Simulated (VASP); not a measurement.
Write the native input for VASP 6.6.1 that does the following.

- Task: relaxation of cell and atoms
- Functional: PBEsol
- Potentials or basis: VASP PAW PBE potentials, release 64 (Hg, S)
- Cutoff: 600 eV
- k mesh: 8 × 8 × 8
- Occupations: fermi-dirac, width 0.05 eV
- Spin: no spin polarisation
- Further INCAR settings: ALGO = Normal; EDIFF = 1e-07; IBRION = 2; EDIFFG = -0.02; NSW = 60; ISIF = 3

The structure of HgS lies in POSCAR:

```
HgS
1.0
    0.0000000000      2.9258500000      2.9258500000
    2.9258500000      0.0000000000      2.9258500000
    2.9258500000      2.9258500000      0.0000000000
Hg S
1 1
Direct
    0.0000000000      0.0000000000      0.0000000000
    0.7500000000      0.7500000000      0.7500000000
```

Measurements of this composition are mostly on another form, of space group No. 152.

One way to write it, as run:

INCAR

```
  ALGO = Normal
  EDIFF = 1E-7
  EDIFFG = -0.02
  ENCUT = 600
  GGA = PS
  IBRION = 2
  ISIF = 3
  ISMEAR = -1
  LASPH = True
  LCHARG = False
  LREAL = False
  LWAVE = False
  NELM = 80
  NSW = 60
  PREC = Accurate
  SIGMA = 0.05
```

KPOINTS

```
k-points
0
Gamma
  8 8 8
```

Potentials or basis: VASP PAW PBE potentials, release 64 (Hg, S).

The run is started by

```console
$ cat potpaw_PBE.64/Hg/POTCAR potpaw_PBE.64/S/POTCAR > POTCAR
$ mpirun -np 1 vasp_std > vasp.out
```

It gave:

```json
{
  "Relaxed volume": "25.53 Å³/atom",
  "Relaxed cell": "a = 4.164 Å, b = 4.164 Å, c = 4.164 Å, α = 60.00°, β = 60.00°, γ = 60.00°",
  "Space group after relaxing (to 0.05 Å)": "F-43m (No. 216)",
  "Energy gained by relaxing": "1.8 meV/atom",
  "Ionic steps": "3",
  "Pressure after relaxing": "0.0 GPa",
  "Band gap on the k mesh": "none (metal or under the smearing width)"
}
```

Caveat: the PAW data sets were made with another functional, which shifts forces and pressure a little.

Run time: 62 s on 1 thread of Intel(R) Xeon(R) Platinum 8259CL CPU @ 2.50GHz (Skylake/Cascade Lake) (shared host), peak memory 0.22 GiB.
